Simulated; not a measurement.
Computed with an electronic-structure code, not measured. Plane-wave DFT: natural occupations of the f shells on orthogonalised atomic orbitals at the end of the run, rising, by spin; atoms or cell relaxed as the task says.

```
cell
1.0
    -4.2173    0.0000   -5.1950
     5.0957    5.1771   -0.0019
     5.0957   -5.1771   -0.0019
Gd Hf O
1 7 16
Direct
  0.2921 0.0184 0.5504
  0.2896 0.5141 0.0544
  0.2048 0.4447 0.4845
  0.2080 0.9420 0.9783
  0.7099 0.4882 0.9463
  0.7074 0.9825 0.4380
  0.7930 0.0580 0.0143
  0.7894 0.5565 0.5145
  0.0025 0.1111 0.3535
  0.0170 0.6022 0.8616
  0.4952 0.1461 0.9134
  0.4757 0.6386 0.3915
  0.9844 0.4003 0.1379
  0.9687 0.8907 0.6400
  0.5242 0.3802 0.6085
  0.5166 0.8518 0.0924
  0.6812 0.0374 0.7024
  0.6635 0.5396 0.1993
  0.8436 0.8047 0.9719
  0.8311 0.3008 0.4682
  0.3341 0.4558 0.8031
  0.3434 0.9543 0.2883
  0.1565 0.6846 0.5449
  0.1679 0.1976 0.0425
```

Starting moments (μB): Gd 7; others 0.

| quantity | value |
| --- | --- |
| cell charge | -1 e |
| spin | collinear |
| scf start | atoms |
| lower state search | off |
| functional | PBEsol |
| wave cutoff | 420 eV |
| k mesh | 2, 2, 2 |
| k shift | 0.5, 0.5, 0.5 mesh steps |
| gaussian smearing | 0.02 eV |
| task | relax atoms |

Results:

| shell atom | shell element | shell spin | shell occupation 1 (e) | shell occupation 2 (e) | shell occupation 3 (e) | shell occupation 4 (e) | shell occupation 5 (e) | shell occupation 6 (e) | shell occupation 7 (e) |
| --- | --- | --- | --- | --- | --- | --- | --- | --- | --- |
| 1 | Gd | up | 1 | 1 | 1 | 1 | 1 | 1 | 1 |
| 1 | Gd | down | 0.01 | 0.01 | 0.02 | 0.02 | 0.03 | 0.03 | 0.04 |

Caveats: Gd without a U keeps its half-filled shell, but its 4f levels lie too near the Fermi level; occupations loosely converged; open f or d shells may hold a state above the lowest; the supercell is small.

Time and hardware: 5 timed runs behind this took 2.1 s to 2.1 min of wall time each (median 19 s), on 8 threads of AMD EPYC 9B14 (Zen 4). Of these: PBEsol single point (24 atoms), 2.1 s; PBEsol cell relaxation (12 atoms), 19 s; PBEsol relaxation (24 atoms), 33 s; PBEsol phonon run, 2.1 min. Launch command: `dft run input.yaml --threads 8 --pin off --max-ram 16384MiB --backend cpu --events-out ev --progress --plain --runs-dir out`. The times give a sense of scale, and aren't a controlled comparison. The hosts were shared, so the times are rough. The program was a development build.
